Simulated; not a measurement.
BiTeBr: the effect of functional

The system is BiTeBr.

```
Bi Te Br
1.0
     4.39415    0.00000    0.00000
    -2.19707    3.80544    0.00000
     0.00000    0.00000    6.94129
Bi Te Br
1 1 1
Cartesian
  0.0000 0.0000 0.0427
  0.0000 2.5370 1.8112
  2.1971 1.2685 5.0874
```

The cell is a database's computed one.

The cell isn't the ideal one: volume scaled by 1.06.

Alike in all runs:

```yaml
Program: an electronic-structure code
Task: single point
Potentials_or_basis: all-electron LAPW, scalar-relativistic
Cutoff: 184 eV (chosen from the basis error)
Basis_error_allowed: 0.002 eV/atom
k_mesh: 7 × 7 × 4
Occupations: fermi-dirac, width 0.05 eV
Spin: no spin polarisation
```

```csv
functional,gap on the mesh (eV),pressure (GPa),largest force (eV/Å)
LDA,1.14,-4.0,0.62
PBEsol,?,?,?
r2SCAN,1.56,-2.0,0.50
```

What does the run with functional PBEsol give?

gap on the mesh 1.21 eV; pressure -3.0 GPa; largest force 0.53 eV/Å.

Caveats: spin-orbit coupling is left out, which as a rule narrows the gap of such compounds by several tenths of an eV; an odd mesh through Γ misses points on the zone boundary, where band edges often lie; this functional lacks dispersion, which binds the layers, so the pressure and a relaxed spacing across them are unreliable (some runs).

Wall times with 3 atoms in the input: LDA single point, 27 s; PBEsol single point, 29 s; r2SCAN single point, 35 s. They ran on 2 threads of AMD EPYC 7R43 (Zen 3). Launch command: `dft run input.yaml --threads 2 --pin off --max-ram 6144MiB --backend cpu --events-out ev --progress --plain --runs-dir out`. This isn't a like-for-like benchmark. The hosts were shared with other jobs. The program was a development build.
